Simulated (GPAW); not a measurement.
Runs of GPAW 26.7.0 on Fe. Symmetry: P6_3/mmc, No. 194, hexagonal system. The conventional cell has a = 2.434 Å, b = 2.434 Å, c = 3.842 Å, α = 90.00°, β = 90.00°, γ = 120.00°. Fe (site symmetry -6m2) is surrounded by 12 Fe at 2.38 to 2.43 Å. This isn't the form of Fe at room conditions, which is bcc.

```tsv
task	level	potentials or basis	cell	k mesh	cutoff (eV)	maxiter	optimizer	fmax	max steps	band path	mesh quality	gap on the mesh (eV)	pressure (GPa)	moment (μB)	V0 of scaled cells (Å³/atom)	relaxed volume (Å³/atom)	B0 (GPa)
relaxation of cell and atoms	rSCAN+D4	GPAW PAW data sets (gpaw-data 1.2.1), pw	relaxed	9 × 9 × 5	600	150	LBFGS	0.02 eV/Å	60	-	not flagged	none	0.0	5.58	-	12.17	-
relaxation of cell and atoms	r2SCAN+D3(BJ)	GPAW PAW data sets (gpaw-data 1.2.1), pw	relaxed	9 × 9 × 5	600	150	LBFGS	0.05 eV/Å	100	-	not flagged	none	0.0	(b)	-	12.29	-
equation of state	PBEsol	PAW data sets generated in the run's folder for this functional, pw	as given	10 × 10 × 6	600	150	-	-	-	-	not flagged	-	-	-	9.96	-	319
relaxation of cell and atoms	r2SCAN	GPAW PAW data sets (gpaw-data 1.2.1), pw	relaxed	9 × 9 × 5	600	150	FIRE	0.05 eV/Å	100	-	not flagged	none	0.0	5.81	-	12.51	-
band structure	SCAN	GPAW PAW data sets (gpaw-data 1.2.1), pw	as given	9 × 9 × 5	600	150	-	-	-	GMKGALHA,LM,KH	not flagged	-	53.4	5.00	-	-	-
equation of state	PBEsol	PAW data sets generated in the run's folder for this functional, pw	as given	12 × 12 × 7	600	150	-	-	-	-	not flagged	-	-	-	(c)	-	319
single point	HSE06	GPAW PAW data sets (gpaw-data 1.2.1), pw	as given	4 × 4 × 3	450	60	-	-	-	-	coarse	none	-	5.00	-	-	-
equation of state	LDA	PAW data sets generated in the run's folder for this functional, pw	as given	9 × 9 × 5	600	150	-	-	-	-	not flagged	-	-	-	(a)	-	352
```

Alike in all rows: spin collinear, ferromagnetic start; smearing fermi-dirac 0.05 eV.

Problem. Estimate the missing entries.

Solution. (a) 9.61; (b) 5.70; (c) 9.95.

Caveats: some runs use coarse meshes; the PAW data sets were made with another functional, which shifts forces and pressure a little (some runs); each step starts from the last one's moments, so a moment once lost doesn't come back (some runs); the real-space grid changes only in steps as the cell moves (some runs); the volume moved by over 15 % at a fixed basis, so the end points are rough (some runs); the cell was scaled at fixed shape and fractional positions, which overstates the stiffness of a crystal with free parameters, most of all of layers and chains (some runs); pairwise dispersion overbinds metals, which lowers pressure and volume (some runs); the pressure on the cell as given is tens of GPa (some runs).

A k mesh can miss the band edges.

A gap of «none» marks a metal or a gap under the smearing width.

Not every run made on this cell is shown here.

Wall time of the runs with 2 atoms in the input: SCAN band structure, 2.9 min; LDA equation of state, 4.3 min; PBEsol equation of state (2 runs), 6.2 to 10 min each; r2SCAN+D3(BJ) cell relaxation, 11 min; rSCAN+D4 cell relaxation, 13 min; HSE06 single point, 31 min; r2SCAN cell relaxation, 31 min. They ran on one thread of Arm Neoverse V1 or Arm Neoverse V2. This isn't a like-for-like benchmark. The hosts were shared with other jobs.
